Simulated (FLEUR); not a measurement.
MgTe under changes of volume

One of the cells (26.262 Å³/atom); the others are scaled copies at fixed shape and fractional positions:

```
Te Mg
1.0
     0.00000    2.97240    2.97240
     2.97240    0.00000    2.97240
     2.97240    2.97240    0.00000
Te Mg
1 1
Direct
  0.50000 0.50000 0.50000
  0.00000 0.00000 0.00000
```

The cell comes from a database or a generator and needn't be the stable form of this composition.

| Quantity | Value |
| --- | --- |
| Program | FLEUR MaX-R8.1 (later development tree) |
| Functional | PBE |
| Potentials or basis | all-electron |
| Basis | FLAPW |
| Kmax | 3.8 1/bohr |
| k mesh | 8 × 8 × 8 |
| Occupations | fermi-dirac, width 0.05 eV |
| Spin | no spin polarisation |

| volume (Å³/atom) | energy over the lowest point (meV/atom) | gap on the mesh (eV) |
| --- | --- | --- |
| 24.686 | 24.20 | 0.49 |
| 25.211 | 12.54 | 0.47 |
| 25.736 | 4.93 | 0.46 |
| 26.262 | ? | ? |
| 26.787 | 0.00 | 0.44 |
| 27.312 | 2.06 | 0.43 |
| 27.837 | 6.77 | 0.42 |

Problem. What does the run at 26.262 Å³/atom give?

Solution. Energy over the lowest point 0.82 meV/atom; gap on the mesh 0.45 eV.

Worked out: A Birch-Murnaghan fit of order 3 (a polynomial in V^(-2/3)) to the other rows has its minimum at 26.67 Å³/atom with B0 = V·E''(V) = 46 GPa and B' = 4.3. It gives 0.84 meV/atom at 26.262 Å³/atom, against the run's 0.82. A straight line through the other rows of the gap, of slope -0.554 eV per unit of ln V, gives 0.45 eV, against the run's 0.45.

Energies are extrapolated to zero smearing.

Caveats: the plane-wave cutoff is short for the semicore states, which can make moduli rough; spin-orbit coupling is left out, which moves the levels of the heavy elements.

A mesh can miss the band edges.

Timing: 7 timed runs behind this (PBE equation of state; inputs of 2 atoms) took 25 to 28 s of wall time each (median 26 s), on one thread of Arm Neoverse V2. Launch command: `inpgen -f crystal.txt -profile fastHighL; fleur_MPI`. The hosts were shared with other jobs.
